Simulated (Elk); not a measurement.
# PrO under changes of volume

One of the cells (16.702 Å³/atom); the others are scaled copies at fixed shape and fractional positions:

```
Pr O
1.0
     0.00000    2.55618    2.55618
     2.55618    0.00000    2.55618
     2.55618    2.55618    0.00000
Pr O
1 1
Direct
  0.00000 0.00000 0.00000
  0.50000 0.50000 0.50000
```

The cell comes from a database or a generator and needn't be the stable form of this composition.

```yaml
Program: Elk 11.2.3 (patched build)
Functional: PBE
Potentials_or_basis: APW+lo converged
rgkmax: 10
k_mesh: 9 × 9 × 9
Occupations: fermi-dirac, width 0.05 eV
Spin: collinear spin, ferromagnetic start
Seed_fields_in_the_spheres: "[2.0, 0.0] a.u."
```

| volume (Å³/atom) | energy over the lowest point (meV/atom) | moment (μB per cell) |
| --- | --- | --- |
| 15.392 | 0.72 | 2.25 |
| 15.720 | 0.00 | 2.28 |
| 16.047 | 4.08 | 2.32 |
| 16.702 | 24.07 | 2.42 |
| 17.030 | 38.86 | 2.47 |
| 17.357 | ? | ? |

What does the run at 17.357 Å³/atom give?

Energy over the lowest point 56.19 meV/atom; moment 2.51 μB per cell.

Worked out: A Birch-Murnaghan fit of order 3 (a polynomial in V^(-2/3)) to the other rows has its minimum at 15.60 Å³/atom with B0 = V·E''(V) = 119 GPa and B' = 6.3. It gives 56.16 meV/atom at 17.357 Å³/atom, against the run's 56.19. A parabola through the other rows of the moment, of slope 0.196 μB per Å³/atom there, extrapolates to 2.53 μB, against the run's 2.51.

Energies are extrapolated to zero smearing.

Caveats: no other magnetic states were tried; the magnetic or orbital state may not be the lowest; without U or exact exchange the f levels are misplaced, which can close gaps and shift moments and volumes; some core charge leaks from the spheres.

Time and hardware: 6 timed runs behind this (PBE equation of state; inputs of 2 atoms) took 68 to 78 s of wall time each (median 72 s), on 4 threads of Arm Neoverse V2. Launch command: `OMP_NUM_THREADS=4 elk`. The hosts were shared with other jobs.
